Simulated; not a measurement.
NiO under changes of volume

One of the cells (9.076 Å³/atom); the others are scaled copies at fixed shape and fractional positions:

```
Ni O
1.0
     0.00000    2.08590    2.08590
     2.08590    0.00000    2.08590
     2.08590    2.08590    0.00000
Ni O
1 1
Direct
  0.00000 0.00000 0.00000
  0.50000 0.50000 0.50000
```

- Program: an electronic-structure code
- Functional: r2SCAN
- Potentials or basis: all-electron LAPW, scalar-relativistic
- Cutoff: 378 eV (chosen from the basis error)
- Basis error allowed: 0.001 eV/atom
- k mesh: 11 × 11 × 11
- Occupations: fermi-dirac, width 0.05 eV
- Spin: collinear spin, ferromagnetic start
- Starting moments: [1.0, 0.0] μB

```tsv
volume (Å³/atom)	energy over the lowest point (meV/atom)	pressure (GPa)	gap on the mesh (eV)
8.531	34.90	18.6	0.70
8.713	?	?	?
8.894	5.97	7.3	0.86
9.076	0.41	2.5	0.93
9.257	0.00	-1.7	1.00
9.439	4.20	-5.6	1.06
9.620	12.55	-9.1	1.11
```

Task: What does the run at 8.713 Å³/atom give?

Result: Energy over the lowest point 17.23 meV/atom; pressure 12.7 GPa; gap on the mesh 0.78 eV.

Worked out: A Birch-Murnaghan fit of order 3 (a polynomial in V^(-2/3)) to the other rows has its minimum at 9.18 Å³/atom with B0 = V·E''(V) = 215 GPa and B' = 4.4. It gives 17.21 meV/atom at 8.713 Å³/atom, against the run's 17.23, and -dE/dV = 12.7 GPa, against 12.7. A parabola through the other rows of the gap, of slope 3.88 eV per unit of ln V there, gives 0.78 eV, against the run's 0.78.

Energies are extrapolated to zero smearing.

Caveats: an odd mesh through Γ misses points on the zone boundary, where band edges often lie; a cell with one magnetic atom can't hold antiferromagnetic order, which such compounds often take.

Timing: 7 timed runs behind this (r2SCAN single point; inputs of 2 atoms) took 32 to 35 s of wall time each (median 33 s), on 2 threads of Arm Neoverse V1. Launch command: `dft run input.yaml --threads 2 --pin off --max-ram 6144MiB --backend cpu --events-out ev --progress --plain --runs-dir out`. The hosts were shared with other jobs. The program was a development build.
